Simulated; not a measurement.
A run of the program:

File input.yaml:

```yaml
crystal:
  lattice:
    - [3.94691, 0.0, 0.0]
    - [0.0, 3.94691, 0.0]
    - [0.0, 0.0, 3.94691]
  atoms:
    - { symbol: Pd, position: [0.0, 0.0, 0.0] }
    - { symbol: Al, position: [0.5, 0.5, 0.0] }
    - { symbol: Al, position: [0.5, 0.0, 0.5] }
    - { symbol: Al, position: [0.0, 0.5, 0.5] }
hamiltonian:
  xc: pbesol
  pseudopotentials: { kind: paw }
kpoints:
  mp_grid: { grid: [7, 7, 7] }
scf:
  occupations: { method: fermi_dirac, width: 0.05 }
output:
  forces: true
  stress: true
  eigenvalues: true
relax:
  f_tol: 0.01
  max_steps: 40
  cell: { stress_tol: 0.05, p_target: 10.0 }
```

Potentials or basis: built-in PAW.

Run with:

```sh
$ dft run input.yaml --threads 2 --pin off --max-ram 5632MiB --backend cpu --events-out ev --progress --plain --runs-dir out
```

Hardware: 2 threads of Intel(R) Xeon(R) 6975P-C (Granite Rapids), with other jobs on the host.

**Question.** Estimate the wall time of this run.

**Answer.** It took 2.9 s on 2 threads of Intel(R) Xeon(R) 6975P-C (Granite Rapids) (shared host), peak memory 0.38 GiB. Counts: scf iterations 35, plane waves 1045, k points 20, bands 18, ion steps 6.
